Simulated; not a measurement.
Crystal: BaO.

```
CELL_PARAMETERS angstrom
0.00000 2.75000 2.75000
2.75000 0.00000 2.75000
2.75000 2.75000 0.00000
ATOMIC_POSITIONS crystal
Ba 0.00000 0.00000 0.00000
O 0.50000 0.50000 0.50000
```

```yaml
Program: an electronic-structure code
Task: relaxation of cell and atoms
Functional: LDA
Potentials_or_basis: built-in PAW
Cutoff: "420 eV (not typed: the program's choice for these potentials)"
k_mesh: 8 × 8 × 8
Occupations: fermi-dirac, width 0.05 eV
Spin: no spin polarisation
```

At the start: volume 20.80 Å³/atom.

How do energy, volume and symmetry change on relaxing?

It ends after 6 steps and the volume is 20.06 Å³/atom (-3.6 %); space group Fm-3m (No. 225, to 0.05 Å).

The path:
| step | energy change (eV) | largest force (eV/Å) | volume (Å³) |
| --- | --- | --- | --- |
| 1 | 0.0000 | 0.0000 | 41.59 |
| 2 | -0.0161 | 0.0000 | 40.34 |
| 3 | -0.0168 | 0.0000 | 40.16 |
| 4 | -0.0136 | 0.0000 | 40.16 |
| 5 | -0.0137 | 0.0000 | 40.11 |
| 6 | -0.0137 | 0.0000 | 40.11 |

Final structure:
```xyz
2
Lattice="0.0000 2.7170 2.7170 2.7170 0.0000 2.7170 2.7170 2.7170 0.0000" Properties=species:S:1:pos:R:3 pbc="T T T"
Ba    0.0000    0.0000    0.0000
O     2.7170    2.7170    2.7170
```

Caveat: the plane-wave basis is chosen anew once the cell has moved, so the energies of steps on either side of that aren't comparable; the pressure holds a Pulay correction of +0.4 GPa for the finite cutoff; the PAW data sets come from PBE, with cores solved anew for the run's functional, which leaves a small shift of forces and pressure.

Cost: the LDA cell relaxation behind this (2 atoms in its input) took 1.6 s (wall time) on 2 threads of AMD EPYC 9R45 (Zen 5), with a peak memory of 0.35 GiB. Launch command: `dft run input.yaml --threads 2 --pin off --max-ram 5632MiB --backend cpu --events-out ev --progress --plain --runs-dir out`. The host was shared with other jobs. The program was a development build.
